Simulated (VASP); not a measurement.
Here is a VASP 6.6.1 calculation.

File INCAR:

```
ALGO = Normal
EDIFF = 1E-7
EDIFFG = -0.005
ENCUT = 600
GGA = PS
IBRION = 2
ISIF = 3
ISMEAR = 1
LASPH = T
LCHARG = F
LREAL = F
LWAVE = F
NELM = 80
NSW = 90
PREC = Accurate
SIGMA = 0.1
```

Contents of KPOINTS:

```
k-points
0
Gamma
  12 12 7
```

The input POSCAR:

```
TePd                                    
1.0
    4.1596366417      0.0000000000      0.0000000000
   -2.0798183209      3.6023510023     -0.0000000000
    0.0000000000     -0.0000000000      5.6077577908
  Te              Pd            
     2     2
Direct
     0.3333333332999970    0.6666666667000030    0.2500000000000000
     0.6666666667000030    0.3333333332999970    0.7500000000000000
     0.0000000000000000    0.0000000000000000    0.0000000000000000
     0.0000000000000000    0.0000000000000000    0.5000000000000000
```

Potentials or basis: VASP PAW PBE potentials, release 64 (Te, Pd).

Command:

```bash
$ cat potpaw_PBE.64/Te/POTCAR potpaw_PBE.64/Pd/POTCAR > POTCAR
$ mpirun -np 1 vasp_std > vasp.out
```

Task: Estimate the relaxed cell.

Result: a = 4.159 Å, b = 4.159 Å, c = 5.612 Å, α = 90.00°, β = 90.00°, γ = 120.00°.

Task: Predict the space group after relaxing (to 0.05 Å).

Result: P6_3/mmc (No. 194).

Final structure:
```cif
data_structure
_symmetry_space_group_name_H-M 'P 1'
_symmetry_Int_Tables_number 1
_cell_length_a 4.1589
_cell_length_b 4.1589
_cell_length_c 5.6117
_cell_angle_alpha 90.000
_cell_angle_beta 90.000
_cell_angle_gamma 120.000
_cell_volume 84.06
loop_
_atom_site_label
_atom_site_type_symbol
_atom_site_fract_x
_atom_site_fract_y
_atom_site_fract_z
_atom_site_occupancy
Te1 Te 0.33333 0.66667 0.25000 1
Te2 Te 0.66667 0.33333 0.75000 1
Pd1 Pd 0.00000 0.00000 0.00000 1
Pd2 Pd 0.00000 0.00000 0.50000 1
```

 Spin-orbit coupling is left out, which matters for the levels of Te.

Timing: the PBEsol cell relaxation behind this (4 atoms in its input) took 2 min (wall time) on one MPI rank of Intel Xeon 6975P-C (Granite Rapids). The host was shared with other jobs.
